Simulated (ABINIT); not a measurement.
Crystal: Sn2Pt.

```
CELL_PARAMETERS angstrom
0.00000 3.21250 3.21250
3.21250 0.00000 3.21250
3.21250 3.21250 0.00000
ATOMIC_POSITIONS crystal
Pt 0.00000 0.00000 0.00000
Sn 0.75000 0.75000 0.75000
Sn 0.25000 0.25000 0.25000
```

Base run:

| Quantity | Value |
| --- | --- |
| Program | ABINIT 10.8.3 (patched build) |
| Functional | PBEsol |
| Potentials or basis | JTH PAW PBE v2.0 |
| Cutoff | 707 eV |
| k mesh | 7 × 7 × 7 |
| Occupations | fermi-dirac, width 0.05 eV |
| Spin | no spin polarisation |

Its results: band gap on the k mesh none (metal or under the smearing width); pressure 1.3 GPa.

Problem. After a change of settings the same cell gave: band gap on the k mesh none (metal or under the smearing width); pressure 3.1 GPa. Which change was it?
A. functional from PBEsol to r2SCAN
B. functional from PBEsol to WC
C. functional from PBEsol to LDA
D. functional from PBEsol to PBE

Solution. A.

Caveats: the PAW data sets were made with another functional, which shifts forces and pressure a little.

Timing: 11 timed runs behind this (inputs of 3 atoms) took 79 s to 3.8 min of wall time each (median 1.7 min), on one thread of Arm Neoverse V1. The hosts were shared, so the times are rough.
